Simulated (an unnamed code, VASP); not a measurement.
# One calculation of BP, two programs

Contents of INCAR:

```
ALGO     = Normal         # electronic algorithm
EDIFF    = 1E-7           # SCF threshold, eV
ENCUT    = 520            # plane-wave cutoff, eV
GGA      = PE             # functional
ISIF     = 2              # what is computed and relaxed
ISMEAR   = -1             # smearing method
LASPH    = T              # aspherical terms in the spheres
LCHARG   = F              # write CHGCAR
LREAL    = F              # projectors in reciprocal space
LWAVE    = F              # write WAVECAR
NBANDS   = 16             # bands
NELM     = 100            # most SCF steps
PREC     = Accurate       # precision mode
SIGMA    = 0.05           # smearing width, eV
```

Contents of KPOINTS:

```
k-points
0
Gamma
  10 10 5
```

POSCAR

```
BP
1.0
    3.2508475045      0.0000000000      0.0000000000
   -1.6254237523      2.8153165228      0.0000000000
    0.0000000000      0.0000000000      5.3938268027
P B
2 2
Direct
    0.3333333333      0.6666666667      0.3745926600
    0.6666666667      0.3333333333      0.8745926600
    0.3333333333      0.6666666667      0.0004073400
    0.6666666667      0.3333333333      0.5004073400
```

The input input.yaml:

```yaml
crystal:
  lattice:
    - [3.2508475045, 0.0, 0.0]
    - [-1.6254237523, 2.8153165228, 0.0]
    - [0.0, 0.0, 5.3938268027]
  atoms:
    - { symbol: P, position: [0.3333333333, 0.6666666667, 0.37459266] }
    - { symbol: P, position: [0.6666666667, 0.3333333333, 0.87459266] }
    - { symbol: B, position: [0.3333333333, 0.6666666667, 0.00040734] }
    - { symbol: B, position: [0.6666666667, 0.3333333333, 0.50040734] }
hamiltonian:
  xc: pbe
  pseudopotentials: { kind: paw }
kpoints:
  mp_grid: { grid: [10, 10, 5] }
scf:
  occupations: { method: fermi_dirac, width: 0.05 }
output:
  forces: true
  stress: true
  eigenvalues: true
  write_density: true
  write_potential: true
  elf: true
  volumetric_format: npy
```

Change from the starting cell: volume scaled by 1.06.

Alike in both runs: task single point; functional PBE; k mesh 10 × 10 × 5; occupations fermi-dirac, width 0.05 eV; no spin polarisation.

|  | VASP | unnamed code |
| --- | --- | --- |
| version | VASP 6.6.1 | unnamed code |
| potentials or method | VASP PAW PBE potentials, release 64 (P, B) | unnamed-code PAW |
| plane-wave cutoff (eV) | 520 | 420 |
| valence electrons in the cell | 16 | 16 |

The unnamed code gave:

* gap on the k mesh at the Fermi level (eV): 1.28
* least direct gap on the mesh (eV): 2.73
* pressure (GPa): -7.1
* largest component of the traceless stress (GPa): 0.23
* rms of the force components (eV/Å): 0.016

Question: What did VASP give for the same quantities?

Answer: gap on the k mesh at the Fermi level (eV): 1.27; least direct gap on the mesh (eV): 2.73; pressure (GPa): -7.3; largest component of the traceless stress (GPa): 0.24; rms of the force components (eV/Å): 0.016.

Atom by atom the forces differ by 0.000 eV/Å (rms over components). With one functional, cell and mesh, what is left measures potentials, basis and numerics.

Caveats: an odd mesh through Γ misses points on the zone boundary, where band edges often lie (VASP); odd divisions of the mesh miss points on the zone boundary, where band edges often lie, so the gap on the mesh can be too wide (unnamed code).

Cost of the runs:

- unnamed code: 1.5 s of wall time on 2 threads of an Arm Neoverse V2, started by `dft run input.yaml --threads 2 --pin off --max-ram 5120MiB --backend cpu --events-out ev --progress --plain --runs-dir out`.

Each run was timed once on a host shared with other jobs, which can slow it. A time includes anything else that the run computed. The unnamed code was a development build.
